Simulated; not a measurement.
Runs of the program on Mn3SnN. The structure is cubic, space group Pm-3m (No. 221). Conventional cell: a = 4.060 Å, b = 4.060 Å, c = 4.060 Å, α = 90.00°, β = 90.00°, γ = 90.00°. Sn (site symmetry m-3m) is surrounded by 12 Mn at 2.87 Å. Mn (site symmetry 4/mmm) is surrounded by 2 N at 2.03 Å. N (site symmetry m-3m) has 6 Mn at 2.03 Å as nearest neighbours.

```csv
spin,fixed moment (μB),pressure (GPa),moment (μB)
"collinear, ferromagnetic start",24.0,139.0,24.00
"collinear, ferromagnetic start",18.0,69.0,18.00
"collinear, ferromagnetic start",15.0,40.3,15.00
"collinear, program default start",0.0,-25.5,0.00
"collinear, ferromagnetic start",9.0,-2.3,9.00
"collinear, ferromagnetic start",6.0,(a),6.00
"collinear, ferromagnetic start",3.0,-23.2,3.00
"collinear, ferromagnetic start",12.0,(b),12.00
```

Alike in all rows: task single point; level PBE; potentials or basis built-in PAW; cell as given; k mesh 6 × 6 × 6; cutoff (eV) 420; smearing fermi-dirac 0.05 eV.

Question: Estimate the missing entries.

Answer: (a) -15.4; (b) 16.0.

Caveats: the total moment is fixed, so each spin has its own Fermi level; the thresholds are loose for stress; the pressure on the cell as given is tens of GPa (some runs).

Cost: 8 timed runs behind this (PBE single point; inputs of 5 atoms) took 2.2 to 8.3 s of wall time each (median 5.2 s), on 2 threads of Arm Neoverse V1. Launch command: `dft run input.yaml --threads 2 --pin off --max-ram 5632MiB --backend cpu --events-out ev --progress --plain --runs-dir out`. The hosts were shared, and the program was a development build.
